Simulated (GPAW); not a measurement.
# Pb (P6_3/mmc) in GPAW: a series of runs

Aim: see how the results for Pb move with the level of theory and the settings. Levels: PBEsol, LDA. Tasks: relaxation of cell and atoms, single point.

All numbers are computed with GPAW 26.7.0; they aren't measurements. Logs are shortened: lines on timing, memory, paths and dates and some standing lists are left out, and cuts for length are marked. The log counts tension as positive stress, the text compression.

## Step 1: The crystal as given

It takes space group P6_3/mmc (No. 194, hexagonal). Conventional cell: a = 3.480 Å, b = 3.480 Å, c = 5.590 Å, α = 90.00°, β = 90.00°, γ = 120.00°. Pb (site symmetry -6m2) has 12 Pb at 3.44 to 3.48 Å as nearest neighbours.

This isn't the form of Pb at room conditions, which is fcc.

## Step 2: Relaxation of cell and atoms, PBEsol, target pressure 10 GPa, at which the enthalpy is minimised

run.py

```python
from ase import Atoms
from ase.filters import FrechetCellFilter
from ase.io import write
from ase.optimize import BFGS
from ase.units import GPa
from gpaw import GPAW, PW, setup_paths

setup_paths.insert(0, '.')

atoms = Atoms(['Pb', 'Pb'],
              cell=[[3.48, 0.0, 0.0],
                    [-1.74, 3.0137684052, 0.0],
                    [0.0, 0.0, 5.59]],
              scaled_positions=[[0.6666666667, 0.3333333333, 0.75],
                                [0.3333333333, 0.6666666667, 0.25]],
              pbc=True)

calc = GPAW(mode=PW(600),
            xc='PBEsol',
            kpts={'size': (9, 9, 5), 'gamma': True},
            occupations={'name': 'fermi-dirac', 'width': 0.05},
            nbands=24,
            convergence={'density': 1e-05, 'forces': 0.0001},
            maxiter=150,
            txt='gpaw.txt')
atoms.calc = calc
opt = BFGS(FrechetCellFilter(atoms, scalar_pressure=10 * GPa), trajectory='relax.traj', logfile='-')
done = opt.run(fmax=0.02, steps=60)
calc.write('gs.gpw')
write('result.traj', atoms)
print('Converged:', done)
print('Cell:', atoms.cell.cellpar().round(4))
print('Volume:', round(atoms.get_volume(), 4))
print(atoms.get_scaled_positions().round(5))
```

Potentials or basis: PAW data sets generated in the run's folder for this functional, pw.

Run with:

```
$ gpaw-setup -f PBEsol Pb
$ OMP_NUM_THREADS=1 python run.py
```

gpaw.txt:

```text
__  _  _
 | _ |_)|_||  |
 |__||  | ||/\| - 26.7.0

Input parameters:
  mode=PW(ecut=600.0),
  convergence={'density': 1e-05, 'forces': 0.0001},
  kpts=MonkhorstPack(size=(9, 9, 5), gamma=True),
  maxiter=150,
  nbands=24,
  occupations=Occupations(name='fermi-dirac', width=0.05),
  xc=XC(name='PBEsol')

Diagonalizing LCAO Hamiltonian
Converting LCAO to pw mode

           Pb

        Pb

Atoms  # Å, Bohr magnetons
|   | symbol |         x |        y |        z |    initial magnetic moments |
|---|--------|-----------|----------|----------|-----------------------------|
| 0 |     Pb |  1.740000 | 1.004589 | 4.192500 | ( 0.0000,  0.0000,  0.0000) |
| 1 |     Pb | -0.000000 | 2.009179 | 1.397500 | ( 0.0000,  0.0000,  0.0000) |

Unit cell  # Å
| periodic |         x |        y |        z |  lengths |     angles |
|----------|-----------|----------|----------|----------|------------|
|      yes |  3.480000 | 0.000000 | 0.000000 | 3.480000 |  90.000000 |
|      yes | -1.740000 | 3.013768 | 0.000000 | 3.480000 |  90.000000 |
|      yes |  0.000000 | 0.000000 | 5.590000 | 5.590000 | 120.000000 |

Number of symmetries: 12
Symmetry operations  # r_c * U_cc + t_c -> r_c
|    | kind |            matrix            |
|----|------|------------------------------|
|  0 |  σ   |  1, 1, 0,  0,-1, 0,  0, 0, 1 |
|  1 |  S6  |  1, 1, 0, -1, 0, 0,  0, 0,-1 |
|  2 |  E   |  1, 0, 0,  0, 1, 0,  0, 0, 1 |
|  3 |  C2  |  1, 0, 0, -1,-1, 0,  0, 0,-1 |
|  4 |  C2  |  0, 1, 0,  1, 0, 0,  0, 0,-1 |
|  5 |  C3  |  0, 1, 0, -1,-1, 0,  0, 0, 1 |
|  6 |  S6  |  0,-1, 0,  1, 1, 0,  0, 0,-1 |
|  7 |  σ   |  0,-1, 0, -1, 0, 0,  0, 0, 1 |
|  8 |  σ   | -1, 0, 0,  1, 1, 0,  0, 0, 1 |
|  9 |  i   | -1, 0, 0,  0,-1, 0,  0, 0,-1 |
| 10 |  C3  | -1,-1, 0,  1, 0, 0,  0, 0, 1 |
| 11 |  C2  | -1,-1, 0,  0, 1, 0,  0, 0,-1 |

BZ-sampling:
  Number of BZ points: 405
  Number of IBZ points: 50

  Monkhorst-Pack size: [9, 9, 5]
  Monkhorst-Pack shift: [0, 0, 0]

K-points  # in reciprocal-cell coordinates
|     |                                coordinates |     weight |
|-----|--------------------------------------------|------------|
|   0 | (  0.00000000,   0.00000000,   0.00000000) | 0.00246914 |
|   1 | (  0.00000000,   0.00000000,   0.20000000) | 0.00493827 |
|   2 | (  0.00000000,   0.00000000,   0.40000000) | 0.00493827 |
|   3 | (  0.11111111,   0.00000000,  -0.40000000) | 0.01481481 |
|   4 | (  0.11111111,   0.00000000,  -0.20000000) | 0.01481481 |
|   5 | (  0.11111111,   0.00000000,   0.00000000) | 0.01481481 |
|   6 | (  0.11111111,   0.00000000,   0.20000000) | 0.01481481 |
|   7 | (  0.11111111,   0.00000000,   0.40000000) | 0.01481481 |
|   8 | (  0.22222222,  -0.11111111,   0.00000000) | 0.01481481 |
|   9 | (  0.22222222,  -0.11111111,   0.20000000) | 0.02962963 |
| ... |                                            |            |
|  49 | (  0.44444444,   0.44444444,   0.40000000) | 0.02962963 |
[... 335 lines left out ...]
Fermi level: 8.214
Eigenvalues  # (at kpt = [0.000, 0.000, 0.000])
| band index |      eig [eV] | occ [0-2] |
|------------|---------------|-----------|
|          0 |        -8.828 |     2.000 |
|        ... |               |           |
|          5 |        -8.738 |     2.000 |
|          6 |        -8.673 |     2.000 |
|          7 |        -8.673 |     2.000 |
|          8 |        -8.458 |     2.000 |
|          9 |        -8.458 |     2.000 |
|         10 |        -3.934 |     2.000 |
[... 8 lines left out ...]
|         19 |        17.435 |     0.000 |
|         20 |        19.978 |     0.000 |
|        ... |               |           |
|         23 |        21.361 |     0.000 |

No gap
No difference between direct/indirect transitions

Stress tensor  # eV/Ang^3
|         x |         y |         z |
|-----------|-----------|-----------|
| -0.008212 |  0.000000 |  0.000000 |
|  0.000000 | -0.008212 |  0.000000 |
|  0.000000 |  0.000000 | -0.034376 |

Forces  # eV/Ang
|        x |       y |        z |
|----------|---------|----------|
|  0.00000 | 0.00000 |  0.00000 |  # Pb   0
| -0.00000 | 0.00000 | -0.00000 |  # Pb   1

Interpolating wave functions to new cell

           Pb

        Pb

Atoms  # Å, Bohr magnetons
|   | symbol |         x |        y |        z |    initial magnetic moments |
|---|--------|-----------|----------|----------|-----------------------------|
| 0 |     Pb |  1.635193 | 0.944079 | 4.053253 | ( 0.0000,  0.0000,  0.0000) |
| 1 |     Pb | -0.000000 | 1.888158 | 1.351084 | ( 0.0000,  0.0000,  0.0000) |

Unit cell  # Å
| periodic |         x |         y |         z |  lengths |     angles |
|----------|-----------|-----------|-----------|----------|------------|
|      yes |  3.270386 | -0.000000 | -0.000000 | 3.270386 |  90.000000 |
|      yes | -1.635193 |  2.832237 | -0.000000 | 3.270386 |  90.000000 |
|      yes |  0.000000 | -0.000000 |  5.404337 | 5.404337 | 120.000000 |

Number of symmetries: 12
Symmetry operations  # r_c * U_cc + t_c -> r_c
|    | kind |            matrix            |
|----|------|------------------------------|
|  0 |  σ   |  1, 1, 0,  0,-1, 0,  0, 0, 1 |
|  1 |  S6  |  1, 1, 0, -1, 0, 0,  0, 0,-1 |
|  2 |  E   |  1, 0, 0,  0, 1, 0,  0, 0, 1 |
|  3 |  C2  |  1, 0, 0, -1,-1, 0,  0, 0,-1 |
|  4 |  C2  |  0, 1, 0,  1, 0, 0,  0, 0,-1 |
|  5 |  C3  |  0, 1, 0, -1,-1, 0,  0, 0, 1 |
|  6 |  S6  |  0,-1, 0,  1, 1, 0,  0, 0,-1 |
|  7 |  σ   |  0,-1, 0, -1, 0, 0,  0, 0, 1 |
|  8 |  σ   | -1, 0, 0,  1, 1, 0,  0, 0, 1 |
|  9 |  i   | -1, 0, 0,  0,-1, 0,  0, 0,-1 |
| 10 |  C3  | -1,-1, 0,  1, 0, 0,  0, 0, 1 |
| 11 |  C2  | -1,-1, 0,  0, 1, 0,  0, 0,-1 |

BZ-sampling:
  Number of BZ points: 405
  Number of IBZ points: 50

  Monkhorst-Pack size: [9, 9, 5]
  Monkhorst-Pack shift: [0, 0, 0]
[... 567 lines left out ...]
Fermi level: 9.371
Eigenvalues  # (at kpt = [0.000, 0.000, 0.000])
| band index |      eig [eV] | occ [0-2] |
|------------|---------------|-----------|
|          0 |        -7.743 |     2.000 |
|        ... |               |           |
|          5 |        -7.596 |     2.000 |
|          6 |        -7.481 |     2.000 |
|          7 |        -7.481 |     2.000 |
|          8 |        -7.229 |     2.000 |
|          9 |        -7.229 |     2.000 |
|         10 |        -3.445 |     2.000 |
[... 8 lines left out ...]
|         19 |        19.391 |     0.000 |
|         20 |        21.728 |     0.000 |
|        ... |               |           |
|         23 |        23.320 |     0.000 |

No gap
No difference between direct/indirect transitions

Stress tensor  # eV/Ang^3
|         x |         y |         z |
|-----------|-----------|-----------|
| -0.058318 | -0.000000 |  0.000000 |
| -0.000000 | -0.058318 |  0.000000 |
|  0.000000 |  0.000000 | -0.072213 |

Forces  # eV/Ang
|        x |       y |        z |
|----------|---------|----------|
|  0.00000 | 0.00000 |  0.00002 |  # Pb   0
| -0.00000 | 0.00000 | -0.00002 |  # Pb   1

Interpolating wave functions to new cell

           Pb

        Pb

Atoms  # Å, Bohr magnetons
|   | symbol |         x |        y |        z |    initial magnetic moments |
|---|--------|-----------|----------|----------|-----------------------------|
| 0 |     Pb |  1.636510 | 0.944839 | 4.156154 | ( 0.0000,  0.0000,  0.0000) |
| 1 |     Pb | -0.000000 | 1.889679 | 1.385382 | ( 0.0000,  0.0000,  0.0000) |

Unit cell  # Å
| periodic |         x |         y |         z |  lengths |     angles |
|----------|-----------|-----------|-----------|----------|------------|
|      yes |  3.273019 |  0.000000 |  0.000000 | 3.273019 |  90.000000 |
|      yes | -1.636510 |  2.834518 | -0.000000 | 3.273019 |  90.000000 |
|      yes | -0.000000 | -0.000000 |  5.541536 | 5.541536 | 120.000000 |

Number of symmetries: 12
Symmetry operations  # r_c * U_cc + t_c -> r_c
|    | kind |            matrix            |
|----|------|------------------------------|
|  0 |  σ   |  1, 1, 0,  0,-1, 0,  0, 0, 1 |
|  1 |  S6  |  1, 1, 0, -1, 0, 0,  0, 0,-1 |
|  2 |  E   |  1, 0, 0,  0, 1, 0,  0, 0, 1 |
|  3 |  C2  |  1, 0, 0, -1,-1, 0,  0, 0,-1 |
|  4 |  C2  |  0, 1, 0,  1, 0, 0,  0, 0,-1 |
|  5 |  C3  |  0, 1, 0, -1,-1, 0,  0, 0, 1 |
|  6 |  S6  |  0,-1, 0,  1, 1, 0,  0, 0,-1 |
|  7 |  σ   |  0,-1, 0, -1, 0, 0,  0, 0, 1 |
|  8 |  σ   | -1, 0, 0,  1, 1, 0,  0, 0, 1 |
|  9 |  i   | -1, 0, 0,  0,-1, 0,  0, 0,-1 |
| 10 |  C3  | -1,-1, 0,  1, 0, 0,  0, 0, 1 |
| 11 |  C2  | -1,-1, 0,  0, 1, 0,  0, 0,-1 |

BZ-sampling:
  Number of BZ points: 405
  Number of IBZ points: 50

  Monkhorst-Pack size: [9, 9, 5]
  Monkhorst-Pack shift: [0, 0, 0]
[... 159 lines left out ...]
No gap
No difference between direct/indirect transitions

Stress tensor  # eV/Ang^3
|         x |         y |         z |
|-----------|-----------|-----------|
| -0.061733 | -0.000000 | -0.000000 |
| -0.000000 | -0.061733 | -0.000000 |
| -0.000000 | -0.000000 | -0.063435 |

Forces  # eV/Ang
|        x |        y |        z |
|----------|----------|----------|
| -0.00000 | -0.00000 | -0.00000 |  # Pb   0
|  0.00000 |  0.00000 |  0.00000 |  # Pb   1

Interpolating wave functions to new cell

           Pb

        Pb

Atoms  # Å, Bohr magnetons
|   | symbol |         x |        y |        z |    initial magnetic moments |
|---|--------|-----------|----------|----------|-----------------------------|
| 0 |     Pb |  1.634747 | 0.943822 | 4.164671 | ( 0.0000,  0.0000,  0.0000) |
| 1 |     Pb | -0.000000 | 1.887644 | 1.388220 | ( 0.0000,  0.0000,  0.0000) |

Unit cell  # Å
| periodic |         x |        y |         z |  lengths |     angles |
|----------|-----------|----------|-----------|----------|------------|
|      yes |  3.269494 | 0.000000 |  0.000000 | 3.269494 |  90.000000 |
|      yes | -1.634747 | 2.831465 | -0.000000 | 3.269494 |  90.000000 |
|      yes | -0.000000 | 0.000000 |  5.552891 | 5.552891 | 120.000000 |

Number of symmetries: 12
Symmetry operations  # r_c * U_cc + t_c -> r_c
|    | kind |            matrix            |
|----|------|------------------------------|
|  0 |  σ   |  1, 1, 0,  0,-1, 0,  0, 0, 1 |
|  1 |  S6  |  1, 1, 0, -1, 0, 0,  0, 0,-1 |
|  2 |  E   |  1, 0, 0,  0, 1, 0,  0, 0, 1 |
|  3 |  C2  |  1, 0, 0, -1,-1, 0,  0, 0,-1 |
|  4 |  C2  |  0, 1, 0,  1, 0, 0,  0, 0,-1 |
|  5 |  C3  |  0, 1, 0, -1,-1, 0,  0, 0, 1 |
|  6 |  S6  |  0,-1, 0,  1, 1, 0,  0, 0,-1 |
|  7 |  σ   |  0,-1, 0, -1, 0, 0,  0, 0, 1 |
|  8 |  σ   | -1, 0, 0,  1, 1, 0,  0, 0, 1 |
|  9 |  i   | -1, 0, 0,  0,-1, 0,  0, 0,-1 |
| 10 |  C3  | -1,-1, 0,  1, 0, 0,  0, 0, 1 |
| 11 |  C2  | -1,-1, 0,  0, 1, 0,  0, 0,-1 |

BZ-sampling:
  Number of BZ points: 405
  Number of IBZ points: 50

  Monkhorst-Pack size: [9, 9, 5]
  Monkhorst-Pack shift: [0, 0, 0]

K-points  # in reciprocal-cell coordinates
|     |                                coordinates |     weight |
|-----|--------------------------------------------|------------|
|   0 | (  0.00000000,   0.00000000,   0.00000000) | 0.00246914 |
|   1 | (  0.00000000,   0.00000000,   0.20000000) | 0.00493827 |
|   2 | (  0.00000000,   0.00000000,   0.40000000) | 0.00493827 |
|   3 | (  0.11111111,   0.00000000,  -0.40000000) | 0.01481481 |
|   4 | (  0.11111111,   0.00000000,  -0.20000000) | 0.01481481 |
|   5 | (  0.11111111,   0.00000000,   0.00000000) | 0.01481481 |
|   6 | (  0.11111111,   0.00000000,   0.20000000) | 0.01481481 |
|   7 | (  0.11111111,   0.00000000,   0.40000000) | 0.01481481 |
|   8 | (  0.22222222,  -0.11111111,   0.00000000) | 0.01481481 |
|   9 | (  0.22222222,  -0.11111111,   0.20000000) | 0.02962963 |
| ... |                                            |            |
|  49 | (  0.44444444,   0.44444444,   0.40000000) | 0.02962963 |

Plane wave coefficients: 1744
Cutoff: 600.0 eV
[... 114 lines left out ...]
Fermi level: 9.309
Eigenvalues  # (at kpt = [0.000, 0.000, 0.000])
| band index |      eig [eV] | occ [0-2] |
|------------|---------------|-----------|
|          0 |        -7.770 |     2.000 |
|        ... |               |           |
|          5 |        -7.632 |     2.000 |
|          6 |        -7.478 |     2.000 |
|          7 |        -7.478 |     2.000 |
|          8 |        -7.255 |     2.000 |
|          9 |        -7.255 |     2.000 |
|         10 |        -3.457 |     2.000 |
[... 8 lines left out ...]
|         19 |        19.623 |     0.000 |
|         20 |        21.923 |     0.000 |
|        ... |               |           |
|         23 |        23.477 |     0.000 |

No gap
No difference between direct/indirect transitions

Stress tensor  # eV/Ang^3
|         x |         y |         z |
|-----------|-----------|-----------|
| -0.062338 | -0.000000 | -0.000000 |
| -0.000000 | -0.062338 | -0.000000 |
| -0.000000 | -0.000000 | -0.062493 |

Forces  # eV/Ang
|       x |        y |        z |
|---------|----------|----------|
| 0.00000 |  0.00000 | -0.00002 |  # Pb   0
| 0.00000 | -0.00000 |  0.00002 |  # Pb   1

# Writing to gs.gpw (mode='')
```

It took 3.2 min on 1 thread of Arm Neoverse V1, shared host; peak memory 0.28 GiB.

What came out:

```yaml
Free_energy: -8.2655 eV
Relaxed_volume: 25.70 Å³/atom
Relaxed_cell: a = 3.269 Å, b = 3.269 Å, c = 5.553 Å, α = 90.00°, β = 90.00°, γ = 120.00°
Space_group_after_relaxing_to_0.05_Å: P6_3/mmc (No. 194)
Energy_change_on_relaxing_the_enthalpy_is_what_falls: +92.4 meV/atom
Ionic_steps: 7
Pressure_after_relaxing: 10.0 GPa
Band_gap_on_the_k_mesh: none (metal or under the smearing width)
```

Step by step:
```tsv
step	energy change (eV)	largest force (eV/Å)	pressure (GPa)	volume (Å³)
1	0.0000	0.0000	0.75	58.63
2	0.0162	0.0000	2.71	56.54
3	0.2859	0.0000	12.53	50.06
4	0.1969	0.0000	10.07	51.33
5	0.1955	0.0000	10.09	51.33
6	0.1846	0.0000	9.98	51.41
7	0.1848	0.0000	10.00	51.41
```

Final structure:
```
Pb
1.0
     3.26949    0.00000    0.00000
    -1.63475    2.83147    0.00000
     0.00000    0.00000    5.55289
Pb
2
Cartesian
  1.6347 0.9438 4.1647
  0.0000 1.8876 1.3882
```

Caveat: the real-space grid changes only in steps as the cell moves.

[end of part 1 of 2]
